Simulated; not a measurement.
Runs of the program on YSb. The structure is cubic, space group Fm-3m (No. 225). The conventional cell has a = 6.190 Å, b = 6.190 Å, c = 6.190 Å, α = 90.00°, β = 90.00°, γ = 90.00°. Sb (site symmetry m-3m) is surrounded by 6 Y at 3.10 Å. Y (site symmetry m-3m) has 6 Sb at 3.10 Å as nearest neighbours.

```tsv
task	level	cell	smearing	gap on the mesh (eV)	pressure (GPa)	relaxed volume (Å³/atom)
relaxation of cell and atoms	RPBE+D4	relaxed	fermi-dirac 0.05 eV	none	0.0	(a)
relaxation of cell and atoms	BLYP+D4	relaxed	fermi-dirac 0.05 eV	none	0.0	29.38
relaxation of cell and atoms	revPBE+D3(BJ)	relaxed	fermi-dirac 0.05 eV	none	0.0	(b)
single point	PBE	as given	gaussian 0.03 eV	none	0.4	-
relaxation of cell and atoms	revPBE+D4	relaxed	fermi-dirac 0.05 eV	none	0.0	28.91
single point	PBE	as given	gaussian 0.029 eV	none	0.4	-
relaxation of cell and atoms	BLYP+D3(BJ)	relaxed	fermi-dirac 0.05 eV	none	0.0	28.58
```

Alike in all rows: potentials or basis built-in PAW; no spin polarisation; k mesh 8 × 8 × 8; cutoff (eV) 420.

Problem. Fill in the values left out.

Solution. (a) 28.78; (b) 28.37.

Caveats: the plane-wave basis is chosen anew once the cell has moved, so the energies of steps on either side of that aren't comparable (some runs); pairwise dispersion overbinds metals, which lowers pressure and volume (some runs); the PAW data sets come from PBE, with cores solved anew for the run's functional, which leaves a small shift of forces and pressure (some runs).

A k mesh can miss the band edges, and the runs leave out spin-orbit coupling on Sb, Y.

A gap of «none» marks a metal or a gap under the smearing width.

Wall times with 2 atoms in the input: PBE single point (2 runs), 0.92 to 0.93 s each; BLYP+D4 cell relaxation, 4 s; revPBE+D4 cell relaxation, 4.1 s; BLYP+D3(BJ) cell relaxation, 4.8 s; revPBE+D3(BJ) cell relaxation, 4.8 s; RPBE+D4 cell relaxation, 5 s. They ran on 2 threads of Arm Neoverse V1. Each time covers all that its run computed. The hosts were shared with other jobs. The program was a development build.
